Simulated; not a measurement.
## YPO₄: Quadrupolar parameters

The cell is an entry of the Crystallography Open Database (COD).

Space group I4_1/amd:1 (No. 141); a = 6.8947, c = 6.0276 Å.

```csv
site,Wyckoff,site symmetry,x,y,z
Y,4a,-4m2,0.0000,0.5000,0.2500
P,4b,-4m2,0.0000,0.0000,0.5000
O,16h,.m.,0.5000,0.3253,0.8408
```

One atom of each set is listed; the run and its k-mesh use a cell of 12 atoms with edges of 5.73, 5.73, 5.73 Å.

Level of theory: DFT, PBE, plane waves and PAW, scalar-relativistic, 420 eV cutoff, Γ-centred 5×5×5 k-points, Fermi–Dirac smearing 0.02 eV.

C_Q = eQV_zz/h, which is 24.18 MHz for Q = 1 b and V_zz = 10²¹ V/m²; η = (V_xx − V_yy)/V_zz.

O-17: I = 5/2, Q = -25.58 mb. Quadrupole moments are those of Pyykkö's year-2017 table.

Question: Which values are expected at the nuclei?

Answer: 

```tsv
site	atoms	first shell	V_xx, V_yy, V_zz (10²¹ V/m²)	η	C_Q (MHz)
Y	2	8 O at 2.31–2.38 Å	1.42, 1.42, -2.83	0.00	–
P	2	4 O at 1.54 Å	0.35, 0.35, -0.71	0.00	–
O	8	1 P at 1.54 Å; also 2 Y at 2.31–2.38 Å	-3.60, -5.21, 8.81	0.18	-5.45
```

An axis of threefold or higher order runs through Y and P, so V_zz lies along it and η is zero. At O V_zz points along its bond to P (within 4°).

Y, P have no stable isotope with a ground-state quadrupole moment in the table, so no C_Q is given.

At this cell the PBE pressure is 5 GPa, so with PBE the cell would grow if it were relaxed. The largest force is 0.6 eV/Å, so the atoms aren't at the calculated equilibrium and relaxing them would move these values. Without spin–orbit coupling (the program notes it for Y) the gradients can shift by some per cent, and by up to a factor of two, as the program warns.

Cost: a run of the calculation behind this (12 atoms in its input) took 14 s (wall time) on one thread of Arm Neoverse V1. Command: `dft run input.yaml --threads 1 --pin off --max-ram 2560MiB --backend cpu --events-out ev --progress --plain --runs-dir out`. The host was shared, so the time is rough. The program was a development build.
